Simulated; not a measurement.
## Coordination and B-11 quadrupole coupling in B4C

Cell: a computed structure from the Materials Project (it need not be an observed phase).

Space group R-3m:H (No. 166); a = 5.6335, c = 12.0774 Å, γ = 120.00°.

| site | Wyckoff | site symmetry | x | y | z |
| --- | --- | --- | --- | --- | --- |
| B1 | 18h | .m | 0.6681 | 0.8341 | 0.6405 |
| B7 | 18h | .m | 0.7840 | 0.8920 | 0.8861 |
| C13 | 6c | 3m | 0.0000 | 0.0000 | 0.6099 |
| C15 | 3b | -3m | 0.0000 | 0.0000 | 0.5000 |

One atom of each set is listed; the run and its k-mesh use a cell of 15 atoms with edges of 5.18, 5.18, 5.18 Å.

Computed with an electronic-structure code: DFT, PBE, plane waves and PAW (field gradients read without the response of the frozen cores, which leaves them typically 4 to 6 % off), scalar-relativistic, 420 eV cutoff, Γ-centred 7×7×7 k-points, Fermi–Dirac smearing 0.05 eV.

Q(B-11) = 40.59 mb.

Question: Rank these B sites by |C_Q|, smallest first.
A. B1: 1 C at 1.66 Å, 5 B at 1.75–1.79 Å
B. B7: 6 B at 1.71–1.83 Å

Answer: A (0.588 MHz, η = 0.03), B (1.30 MHz, η = 0.08).

Like point charges on the first shell alone (each adding as 1/d³) would give the same order.

The largest force is 0.3 eV/Å, so the atoms aren't at the calculated equilibrium and relaxing them would move these values.

The run behind this (15 atoms in its input) needed 11 s of wall time on one thread of Intel Xeon Platinum 8488C (Sapphire Rapids), with a peak memory of 0.51 GiB. Command: `dft run input.yaml --threads 1 --pin off --max-ram 3072MiB --backend cpu --events-out ev --progress --plain --runs-dir out`. The host was shared, and the program was a development build.
